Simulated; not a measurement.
## How far is PAW off for SrHg?

```
Sr Hg
1.0
     3.96300    0.00000    0.00000
     0.00000    3.96300    0.00000
     0.00000    0.00000    3.96300
Sr Hg
1 1
Direct
  0.50000 0.50000 0.50000
  0.00000 0.00000 0.00000
```

Atoms are numbered in the order listed.

Structure from Materials Project entry mp-542 (possibly hypothetical), not relaxed further.

Spin–orbit coupling is left out, though it moves levels of the heavy atoms by tenths of an eV or more.

All numbers are computed: DFT, PBE, PAW with the program's default frozen-core files, scalar-relativistic; DFT, PBE, all-electron LAPW, scalar-relativistic.

For PAW: a Γ-centred 9×9×9 k mesh, Fermi–Dirac smearing of 0.05 eV, cutoff 420 eV, no spin polarisation. LAPW targets a basis error of 1 meV/atom. The runs share mesh, smearing and spin set-up. Plane-wave (PAW) pressures include the program's estimate of the Pulay term.

Stress and pressure are positive in compression.

Levels count from the Fermi level.

```json
{"quantity": "pressure (GPa)", "PAW": "1.13", "LAPW": "1.12"}
{"quantity": "highest filled level at Γ (eV)", "PAW": "-6.804", "LAPW": "-6.803"}
{"quantity": "lowest empty level at Γ (eV)", "PAW": "1.575", "LAPW": "1.576"}
{"quantity": "highest filled level at R (eV)", "PAW": "-0.893", "LAPW": "-0.893"}
{"quantity": "highest filled level at X (eV)", "PAW": "-2.505", "LAPW": "-2.505"}
{"quantity": "lowest empty level at X (eV)", "PAW": "1.649", "LAPW": "1.650"}
```

PAW's pressure differs from the LAPW value by about 0.01 GPa or less.

Of two timed runs behind this (inputs of 2 atoms), the shorter needed 6 s of wall time and the longer 14 s, on one thread (processor not recorded). Launch command: `dft run input.yaml --threads 1 --pin off --max-ram 2048MiB --backend cpu --events-out ev --progress --plain --runs-dir out`. The program was a development build.
